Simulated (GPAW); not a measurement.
# Fe (Im-3m) in GPAW: notebook

The runs below take Fe through relaxation of cell and atoms, with PBEsol+D3, PBEsol+D3(BJ), PBEsol+D3(BJ)+ATM, PBEsol+D4.

Everything below comes from runs of GPAW 26.7.0. Logs are shortened: lines on timing, memory, paths and dates and some standing lists are left out, and cuts for length are marked. The log counts tension as positive stress, the text compression.

## 1. The structure

It takes space group Im-3m (No. 229, cubic). The conventional cell has a = 2.886 Å, b = 2.886 Å, c = 2.886 Å, α = 90.00°, β = 90.00°, γ = 90.00°. Fe (site symmetry m-3m) is surrounded by 8 Fe at 2.50 Å.

## 2. Relaxation of cell and atoms, PBEsol+D3, collinear spin, ferromagnetic start

The input, run.py:

```python
from ase import Atoms
from ase.calculators.mixing import SumCalculator
from ase.filters import FrechetCellFilter
from ase.io import write
from ase.optimize import BFGS
from dftd3.ase import DFTD3
from gpaw import GPAW, PW, setup_paths

setup_paths.insert(0, '.')

atoms = Atoms(['Fe'],
              cell=[[-1.443, 1.443, 1.443],
                    [1.443, -1.443, 1.443],
                    [1.443, 1.443, -1.443]],
              scaled_positions=[[0.0, 0.0, 0.0]],
              pbc=True)
atoms.set_initial_magnetic_moments([3.0])

calc = GPAW(mode=PW(600),
            xc='PBEsol',
            kpts={'size': (13, 13, 13), 'gamma': True},
            occupations={'name': 'fermi-dirac', 'width': 0.05},
            nbands=12,
            convergence={'density': 1e-05, 'forces': 0.0001},
            maxiter=150,
            txt='gpaw.txt')
atoms.calc = SumCalculator([calc, DFTD3(method='pbesol', damping='d3zero')])
opt = BFGS(FrechetCellFilter(atoms), trajectory='relax.traj', logfile='-')
done = opt.run(fmax=0.02, steps=60)
calc.write('gs.gpw')
write('result.traj', atoms)
print('Converged:', done)
print('Cell:', atoms.cell.cellpar().round(4))
print('Volume:', round(atoms.get_volume(), 4))
print(atoms.get_scaled_positions().round(5))
```

Potentials or basis: PAW data sets generated in the run's folder for this functional, pw.

Started as:

```
gpaw-setup -f PBEsol Fe
OMP_NUM_THREADS=1 python run.py
```

gpaw.txt:

```text
__  _  _
 | _ |_)|_||  |
 |__||  | ||/\| - 26.7.0

Input parameters:
  mode=PW(ecut=600.0),
  convergence={'density': 1e-05, 'forces': 0.0001},
  kpts=MonkhorstPack(size=(13, 13, 13), gamma=True),
  maxiter=150,
  nbands=12,
  occupations=Occupations(name='fermi-dirac', width=0.05),
  xc=XC(name='PBEsol')

Diagonalizing LCAO Hamiltonian
Converting LCAO to pw mode

       Fe

Atoms  # Å, Bohr magnetons
|   | symbol |        x |        y |        z |    initial magnetic moments |
|---|--------|----------|----------|----------|-----------------------------|
| 0 |     Fe | 0.000000 | 0.000000 | 0.000000 | ( 0.0000,  0.0000,  3.0000) |

Unit cell  # Å
| periodic |         x |         y |         z |  lengths |     angles |
|----------|-----------|-----------|-----------|----------|------------|
|      yes | -1.443000 |  1.443000 |  1.443000 | 2.499349 | 109.471221 |
|      yes |  1.443000 | -1.443000 |  1.443000 | 2.499349 | 109.471221 |
|      yes |  1.443000 |  1.443000 | -1.443000 | 2.499349 | 109.471221 |
[... 163 lines left out ...]
SCF iterations
|iter     | |      energy | eigst |  dens |force |  magmom |
|---------|-|-------------|-------|-------|------|---------|
|iter:   1| |   -9.512422 | +0.08 |       |      |  +3.0050|
|iter:   2| |   -9.509852 | -2.15 | -0.99 |      |  +2.9805|
|iter:   3| |   -9.559609 | -2.35 | -1.03 |      |  +2.7773|
|iter:   4| |   -9.589870 | -3.24 | -1.34 |      |  +2.6633|
|iter:   5| |   -9.617117 | -2.85 | -1.46 |      |  +2.4502|
|iter:   6| |   -9.620899 | -4.12 | -1.89 |      |  +2.3283|
|iter:   7| |   -9.621736 | -4.03 | -2.08 |      |  +2.2705|
|iter:   8| |   -9.621765c| -5.32 | -2.67 |      |  +2.2475|
|iter:   9| |   -9.621791c| -5.74 | -2.99 |      |  +2.2549|
|iter:  10| |   -9.621792c| -7.45c| -3.75 |      |  +2.2564|
|iter:  11| |   -9.621792c| -8.48c| -4.30 |      |  +2.2567|
|iter:  12| |   -9.621792c| -8.89c| -5.33c|      |  +2.2567|
|iter:  13| |   -9.621792c|-10.27c| -6.69c|-24.04c|  +2.2567|

Converged in 13 steps
Energy contributions relative to reference atoms: (reference = -34587.149600)

Energy contributions:
  Kinetic:           3.862601
  Coulomb:          -3.265923
  Zero:              0.057255
  External:          0.000000
  Xc:              -10.270691
  Entropy:          -0.010067
  Spinorbit:         0.000000
  ----------------------------
  Free energy:      -9.626825
  Extrapolated:     -9.621792
[... 30 lines left out ...]
Stress tensor  # eV/Ang^3
|         x |         y |         z |
|-----------|-----------|-----------|
|  0.099586 | -0.000000 | -0.000000 |
| -0.000000 |  0.099586 |  0.000000 |
| -0.000000 |  0.000000 |  0.099586 |

Forces  # eV/Ang
[... 259 lines left out ...]
|   | symbol |         x |        y |         z |    initial magnetic moments |
|---|--------|-----------|----------|-----------|-----------------------------|
| 0 |     Fe | -0.000000 | 0.000000 | -0.000000 | ( 0.0000,  0.0000,  2.1395) |

Unit cell  # Å
| periodic |         x |         y |         z |  lengths |     angles |
|----------|-----------|-----------|-----------|----------|------------|
|      yes | -1.380997 |  1.380997 |  1.380997 | 2.391957 | 109.471221 |
|      yes |  1.380997 | -1.380997 |  1.380997 | 2.391957 | 109.471221 |
|      yes |  1.380997 |  1.380997 | -1.380997 | 2.391957 | 109.471221 |
[... 163 lines left out ...]
SCF iterations
|iter     | |      energy | eigst |  dens |force |  magmom |
|---------|-|-------------|-------|-------|------|---------|
|iter:   1| |   -9.767128 | -1.08 |       |      |  +2.1155|
|iter:   2| |   -9.735075 | -3.45 | -1.11 |      |  +2.1102|
|iter:   3| |   -9.667170 | -2.22 | -1.18 |      |  +2.0697|
|iter:   4| |   -9.668822 | -3.64 | -1.96 |      |  +2.0571|
|iter:   5| |   -9.670864c| -3.10 | -2.08 |      |  +2.0243|
|iter:   6| |   -9.670863c| -5.46 | -2.73 |      |  +2.0208|
|iter:   7| |   -9.670896c| -5.40 | -3.07 |      |  +2.0164|
|iter:   8| |   -9.670895c| -7.95c| -3.68 |      |  +2.0164|
|iter:   9| |   -9.670894c| -7.80c| -3.92 |      |  +2.0163|
|iter:  10| |   -9.670895c| -9.11c| -5.32c|      |  +2.0163|
|iter:  11| |   -9.670895c| -9.51c| -5.59c|-24.91c|  +2.0164|

Converged in 11 steps
Energy contributions relative to reference atoms: (reference = -34587.149600)

Energy contributions:
  Kinetic:           9.499261
  Coulomb:          -7.806215
  Zero:              0.077796
  External:          0.000000
  Xc:              -11.437776
  Entropy:          -0.007922
  Spinorbit:         0.000000
  ----------------------------
  Free energy:      -9.674855
  Extrapolated:     -9.670895
[... 30 lines left out ...]
Stress tensor  # eV/Ang^3
|         x |         y |         z |
|-----------|-----------|-----------|
| -0.057777 |  0.000000 |  0.000000 |
|  0.000000 | -0.057777 |  0.000000 |
|  0.000000 |  0.000000 | -0.057777 |

Forces  # eV/Ang
|       x |       y |       z |
|---------|---------|---------|
| 0.00000 | 0.00000 | 0.00000 |  # Fe   0

Interpolating wave functions to new cell

       Fe

Atoms  # Å, Bohr magnetons
|   | symbol |         x |        y |         z |    initial magnetic moments |
|---|--------|-----------|----------|-----------|-----------------------------|
| 0 |     Fe | -0.000000 | 0.000000 | -0.000000 | ( 0.0000,  0.0000,  2.0345) |

Unit cell  # Å
| periodic |         x |         y |         z |  lengths |     angles |
|----------|-----------|-----------|-----------|----------|------------|
|      yes | -1.388773 |  1.388773 |  1.388773 | 2.405425 | 109.471221 |
|      yes |  1.388773 | -1.388773 |  1.388773 | 2.405425 | 109.471221 |
|      yes |  1.388773 |  1.388773 | -1.388773 | 2.405425 | 109.471221 |
[... 163 lines left out ...]
SCF iterations
|iter     | |      energy | eigst |  dens |force |  magmom |
|---------|-|-------------|-------|-------|------|---------|
|iter:   1| |   -9.684788 | -1.68 |       |      |  +2.0163|
|iter:   2| |   -9.682585 | -4.51 | -1.70 |      |  +2.0178|
|iter:   3| |   -9.678507 | -3.47 | -1.77 |      |  +2.0267|
|iter:   4| |   -9.678603 | -4.91 | -2.54 |      |  +2.0296|
|iter:   5| |   -9.678713c| -4.30 | -2.68 |      |  +2.0369|
|iter:   6| |   -9.678709c| -7.14 | -3.36 |      |  +2.0379|
|iter:   7| |   -9.678704c| -6.57 | -3.60 |      |  +2.0395|
|iter:   8| |   -9.678704c| -7.63c| -4.10 |      |  +2.0396|
|iter:   9| |   -9.678704c| -8.35c| -4.38 |      |  +2.0396|
|iter:  10| |   -9.678703c| -9.30c| -5.43c|      |  +2.0396|
|iter:  11| |   -9.678703c|-10.27c| -6.08c|-24.19c|  +2.0396|

Converged in 11 steps
Energy contributions relative to reference atoms: (reference = -34587.149600)

Energy contributions:
  Kinetic:           8.511875
  Coulomb:          -7.010649
  Zero:              0.075401
  External:          0.000000
  Xc:              -11.251064
  Entropy:          -0.008533
  Spinorbit:         0.000000
  ----------------------------
  Free energy:      -9.682970
  Extrapolated:     -9.678703
[... 30 lines left out ...]
Stress tensor  # eV/Ang^3
|         x |         y |         z |
|-----------|-----------|-----------|
| -0.030560 | -0.000000 | -0.000000 |
| -0.000000 | -0.030560 |  0.000000 |
| -0.000000 |  0.000000 | -0.030560 |

Forces  # eV/Ang
|        x |        y |       z |
|----------|----------|---------|
| -0.00000 | -0.00000 | 0.00000 |  # Fe   0

# Writing to gs.gpw (mode='')
```

Wall time 62 s (1 thread of Arm Neoverse V2, shared host); peak memory 0.19 GiB.

Results:

| Quantity | Value |
| --- | --- |
| Free energy | -9.9453 eV |
| Relaxed volume | 10.71 Å³/atom |
| Relaxed cell | a = 2.405 Å, b = 2.405 Å, c = 2.405 Å, α = 109.47°, β = 109.47°, γ = 109.47° |
| Space group after relaxing (to 0.05 Å) | Im-3m (No. 229) |
| Energy gained by relaxing | 94.7 meV/atom |
| Ionic steps | 4 |
| Pressure after relaxing | -0.3 GPa |
| Band gap on the k mesh | none (metal or under the smearing width) |
| Net moment | 2.04 μB per cell |
| Site moments | Fe +2.06 μB |
| Dispersion energy per atom | -0.262 eV |

The path:
| step | energy change (eV) | largest force (eV/Å) | pressure (GPa) | volume (Å³) |
| --- | --- | --- | --- | --- |
| 1 | 0.0000 | 0.0000 | -20.06 | 12.02 |
| 2 | -0.0750 | 0.0000 | -10.92 | 11.27 |
| 3 | -0.0928 | 0.0000 | 3.90 | 10.54 |
| 4 | -0.0947 | 0.0000 | -0.29 | 10.71 |

Final structure:
```
CELL_PARAMETERS angstrom
-1.38877 1.38877 1.38877
1.38877 -1.38877 1.38877
1.38877 1.38877 -1.38877
ATOMIC_POSITIONS crystal
Fe 0.00000 0.00000 0.00000
```

Levels at points of the mesh, in eV from the Fermi level:
Spin up:
```
           k point  band 3  band 4  band 5  band 6  band 7  band 8
(0.00, 0.00, 0.00)   -2.46   -2.46   -1.09   -1.09   25.20   25.20
```
Spin down:
| k point | band 1 | band 2 | band 3 | band 4 | band 5 | band 6 | band 7 |
| --- | --- | --- | --- | --- | --- | --- | --- |
| (0.00, 0.00, 0.00) | -8.79 | -0.70 | -0.70 | -0.70 | 1.44 | 1.44 | 25.32 |

Caveat: each step starts from the last one's moments, so a moment once lost doesn't come back; the real-space grid changes only in steps as the cell moves; pairwise dispersion overbinds metals, which lowers pressure and volume.

## 3. Relaxation of cell and atoms, PBEsol+D3(BJ), collinear spin, ferromagnetic start

run.py: that of step 2 with these lines changed.

```diff
@@ -26,3 +26,3 @@
             txt='gpaw.txt')
-atoms.calc = SumCalculator([calc, DFTD3(method='pbesol', damping='d3zero')])
+atoms.calc = SumCalculator([calc, DFTD3(method='pbesol', damping='d3bj')])
 opt = BFGS(FrechetCellFilter(atoms), trajectory='relax.traj', logfile='-')
```

Potentials or basis: PAW data sets generated in the run's folder for this functional, pw.

Started as:

```
gpaw-setup -f PBEsol Fe
OMP_NUM_THREADS=1 python run.py
```

It took 62 s on 1 thread of Arm Neoverse V2, shared host; peak memory 0.18 GiB.

Results (log left out):

```
Free energy                            : -10.0346 eV
Relaxed volume                         : 10.71 Å³/atom
Relaxed cell                           : a = 2.405 Å, b = 2.405 Å, c = 2.405 Å, α = 109.47°, β = 109.47°, γ = 109.47°
Space group after relaxing (to 0.05 Å) : Im-3m (No. 229)
Energy gained by relaxing              : 95.3 meV/atom
Ionic steps                            : 4
Pressure after relaxing                : -0.3 GPa
Band gap on the k mesh                 : none (metal or under the smearing width)
Net moment                             : 2.04 μB per cell
Site moments                           : Fe +2.06 μB
Dispersion energy per atom             : -0.352 eV
```

Step by step:
```csv
step,energy change (eV),largest force (eV/Å),pressure (GPa),volume (Å³)
1,0.0000,0.0000,-20.15,12.02
2,-0.0755,0.0000,-10.93,11.26
3,-0.0934,0.0000,3.80,10.53
4,-0.0953,0.0000,-0.28,10.71
```

Final structure:
```xyz
1
Lattice="-1.3886 1.3886 1.3886 1.3886 -1.3886 1.3886 1.3886 1.3886 -1.3886" Properties=species:S:1:pos:R:3 pbc="T T T"
Fe    0.0000    0.0000    0.0000
```

Levels at points of the mesh, in eV from the Fermi level:
Spin up:
| k point | band 1 | band 2 | band 3 | band 4 | band 5 | band 6 | band 7 | band 8 |
| --- | --- | --- | --- | --- | --- | --- | --- | --- |
| (0.00, 0.00, 0.00) | -9.04 | -2.46 | -2.46 | -2.46 | -1.09 | -1.09 | 25.20 | 25.20 |
Spin down:
| k point | band 1 | band 2 | band 3 | band 4 | band 5 | band 6 | band 7 | band 8 |
| --- | --- | --- | --- | --- | --- | --- | --- | --- |
| (0.00, 0.00, 0.00) | -8.79 | -0.70 | -0.70 | -0.70 | 1.44 | 1.44 | 25.32 | 25.32 |

Caveat: each step starts from the last one's moments, so a moment once lost doesn't come back; the real-space grid changes only in steps as the cell moves; pairwise dispersion overbinds metals, which lowers pressure and volume.

## 4. Relaxation of cell and atoms, PBEsol+D3(BJ)+ATM, collinear spin, ferromagnetic start

run.py: that of step 3 with these lines changed.

```diff
@@ -26,3 +26,3 @@
             txt='gpaw.txt')
-atoms.calc = SumCalculator([calc, DFTD3(method='pbesol', damping='d3bj')])
+atoms.calc = SumCalculator([calc, DFTD3(damping='d3bj', params_tweaks=dict(method='pbesol', atm=True))])
 opt = BFGS(FrechetCellFilter(atoms), trajectory='relax.traj', logfile='-')
```

Started as:

```
gpaw-setup -f PBEsol Fe
OMP_NUM_THREADS=1 python run.py
```

It took 64 s on 1 thread of Arm Neoverse V2, shared host; peak memory 0.19 GiB.

It converged, with:

```
Free energy                            : -9.9977 eV
Relaxed volume                         : 10.76 Å³/atom
Relaxed cell                           : a = 2.409 Å, b = 2.409 Å, c = 2.409 Å, α = 109.47°, β = 109.47°, γ = 109.47°
Space group after relaxing (to 0.05 Å) : Im-3m (No. 229)
Energy gained by relaxing              : 87.8 meV/atom
Ionic steps                            : 4
Pressure after relaxing                : -0.2 GPa
Band gap on the k mesh                 : none (metal or under the smearing width)
Net moment                             : 2.05 μB per cell
Site moments                           : Fe +2.07 μB
Dispersion energy per atom             : -0.313 eV
```

Step by step:
```
step  energy change (eV)  largest force (eV/Å)  pressure (GPa)  volume (Å³)
   1              0.0000                0.0000          -19.37        12.02
   2             -0.0697                0.0000          -10.46        11.29
   3             -0.0861                0.0000            3.54        10.59
   4             -0.0878                0.0000           -0.23        10.76
```

Final structure:
```
Fe
1.0
    -1.39061    1.39061    1.39061
     1.39061   -1.39061    1.39061
     1.39061    1.39061   -1.39061
Fe
1
Cartesian
  0.0000 0.0000 0.0000
```

Levels at points of the mesh, in eV from the Fermi level:
Spin up:
| k point | band 3 | band 4 | band 5 | band 6 | band 7 | band 8 |
| --- | --- | --- | --- | --- | --- | --- |
| (0.00, 0.00, 0.00) | -2.45 | -2.45 | -1.09 | -1.09 | 25.21 | 25.21 |
Spin down:
```
           k point  band 1  band 2  band 3  band 4  band 5  band 6  band 7
(0.00, 0.00, 0.00)   -8.76   -0.68   -0.68   -0.68    1.45    1.45   25.28
```

Caveat: each step starts from the last one's moments, so a moment once lost doesn't come back; the real-space grid changes only in steps as the cell moves; pairwise dispersion overbinds metals, which lowers pressure and volume.

## 5. Relaxation of cell and atoms, PBEsol+D4, collinear spin, ferromagnetic start

run.py: that of step 4 with these lines changed.

```diff
@@ -5,3 +5,3 @@
 from ase.optimize import BFGS
-from dftd3.ase import DFTD3
+from dftd4.ase import DFTD4
 from gpaw import GPAW, PW, setup_paths
@@ -26,3 +26,3 @@
             txt='gpaw.txt')
-atoms.calc = SumCalculator([calc, DFTD3(damping='d3bj', params_tweaks=dict(method='pbesol', atm=True))])
+atoms.calc = SumCalculator([calc, DFTD4(method='pbesol')])
 opt = BFGS(FrechetCellFilter(atoms), trajectory='relax.traj', logfile='-')
```

Started as:

```
gpaw-setup -f PBEsol Fe
OMP_NUM_THREADS=1 python run.py
```

Run time: 68 s. Hardware: 1 thread of Arm Neoverse V2, shared host; peak memory 0.18 GiB.

It converged, with:

```yaml
Free_energy: -9.8982 eV
Relaxed_volume: 10.81 Å³/atom
Relaxed_cell: a = 2.413 Å, b = 2.413 Å, c = 2.413 Å, α = 109.47°, β = 109.47°, γ = 109.47°
Space_group_after_relaxing_to_0.05_Å: Im-3m (No. 229)
Energy_gained_by_relaxing: 79.1 meV/atom
Ionic_steps: 4
Pressure_after_relaxing: -0.2 GPa
Band_gap_on_the_k_mesh: none (metal or under the smearing width)
Net_moment: 2.05 μB per cell
Site_moments: Fe +2.07 μB
Dispersion_energy_per_atom: -0.213 eV
```

Step by step:
```tsv
step	energy change (eV)	largest force (eV/Å)	pressure (GPa)	volume (Å³)
1	0.0000	0.0000	-18.34	12.02
2	-0.0625	0.0000	-9.93	11.33
3	-0.0775	0.0000	3.31	10.65
4	-0.0791	0.0000	-0.18	10.81
```

Final structure:
```
CELL_PARAMETERS angstrom
-1.39299 1.39299 1.39299
1.39299 -1.39299 1.39299
1.39299 1.39299 -1.39299
ATOMIC_POSITIONS crystal
Fe 0.00000 0.00000 0.00000
```

Levels at points of the mesh, in eV from the Fermi level:
Spin up:
```csv
k point,band 3,band 4,band 5,band 6,band 7,band 8
"(0.00, 0.00, 0.00)",-2.44,-2.44,-1.09,-1.09,25.22,25.22
```
Spin down:
```csv
k point,band 1,band 2,band 3,band 4,band 5,band 6
"(0.00, 0.00, 0.00)",-8.73,-0.66,-0.66,-0.66,1.46,1.46
```

Caveat: each step starts from the last one's moments, so a moment once lost doesn't come back; the real-space grid changes only in steps as the cell moves; pairwise dispersion overbinds metals, which lowers pressure and volume.

## 6. The runs side by side

```csv
level,gap on the mesh (eV),pressure (GPa),moment (μB),relaxed volume (Å³/atom)
PBEsol+D3,none,-0.3,2.04,10.71
PBEsol+D3(BJ),none,-0.3,2.04,10.71
PBEsol+D3(BJ)+ATM,none,-0.2,2.05,10.76
PBEsol+D4,none,-0.2,2.05,10.81
```

Alike in all rows: task relaxation of cell and atoms; potentials or basis PAW data sets generated in the run's folder for this functional, pw; spin collinear, ferromagnetic start; cell relaxed; k mesh 13 × 13 × 13; cutoff (eV) 600; smearing fermi-dirac 0.05 eV.

Caveats: each step starts from the last one's moments, so a moment once lost doesn't come back; the real-space grid changes only in steps as the cell moves; pairwise dispersion overbinds metals, which lowers pressure and volume.

Total energies depend on the potentials used, so only differences within one code and one set of settings carry meaning.
